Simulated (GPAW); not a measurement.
Runs of GPAW 26.7.0 on Te. The structure is trigonal, space group P3_121 (No. 152). The conventional cell has a = 4.454 Å, b = 4.454 Å, c = 5.924 Å, α = 90.00°, β = 90.00°, γ = 120.00°. Around Te (site symmetry 2) lie 2 Te at 2.86 Å. 

```csv
task,level,potentials or basis,cell,k mesh,cutoff (eV),smearing,maxiter,optimizer,fmax,max steps,target pressure,other keys,gap on the mesh (eV),pressure (GPa),largest force (eV/Å)
single point,PBE,"GPAW PAW data sets (gpaw-data 1.2.1), pw",as given,5 × 5 × 3,1200,fermi-dirac 0.05 eV,100,-,-,-,-,"several, not listed",(a),1.1,0.12
relaxation of cell and atoms,PBE+D3(BJ),"GPAW PAW data sets (gpaw-data 1.2.1), pw",relaxed to 1 GPa,7 × 7 × 5,600,fermi-dirac 0.05 eV,150,BFGS,0.05 eV/Å,60,1 GPa,-,0.42,0.9,0.04
single point,PBE,"GPAW PAW data sets (gpaw-data 1.2.1), pw",as given,7 × 7 × 5,600,gaussian 0.03 eV,150,-,-,-,-,-,0.63,1.1,0.11
relaxation of cell and atoms,BP86,"PAW data sets generated in the run's folder for this functional, pw",relaxed,5 × 5 × 3,600,fermi-dirac 0.05 eV,150,BFGS,0.01 eV/Å,60,-,-,(b),0.0,-
single point,PBE,"GPAW PAW data sets (gpaw-data 1.2.1), pw",as given,7 × 7 × 5,600,gaussian 0.028 eV,150,-,-,-,-,-,0.63,1.1,0.11
single point,PBE,"GPAW PAW data sets (gpaw-data 1.2.1), pw",as given,7 × 7 × 5,600,gaussian 0.029 eV,150,-,-,-,-,-,0.63,1.1,0.11
relaxation of cell and atoms,PBEsol+D3,"PAW data sets generated in the run's folder for this functional, pw",relaxed to 1 GPa,5 × 5 × 3,600,fermi-dirac 0.05 eV,150,BFGS,0.01 eV/Å,40,1 GPa,-,0.61,1.0,-
```

Alike in all rows: no spin polarisation.

Question: Fill in the values left out.

Answer: (a) 0.91; (b) 0.92.

Caveats: spin-orbit coupling is left out, which moves the levels of the heavy elements; an odd mesh through Γ misses points on the zone boundary, where band edges often lie; the real-space grid changes only in steps as the cell moves (some runs).

A k mesh can miss the band edges, and the runs leave out spin-orbit coupling on Te.

Wall times with 3 atoms in the input: PBE single point (4 runs), 66 to 83 s each; PBEsol+D3 cell relaxation, 4.1 min; BP86 cell relaxation, 6.8 min; PBE+D3(BJ) cell relaxation, 10 min. They ran on one thread of Arm Neoverse V1. The times give a sense of scale, and aren't a controlled comparison. The hosts were shared with other jobs.
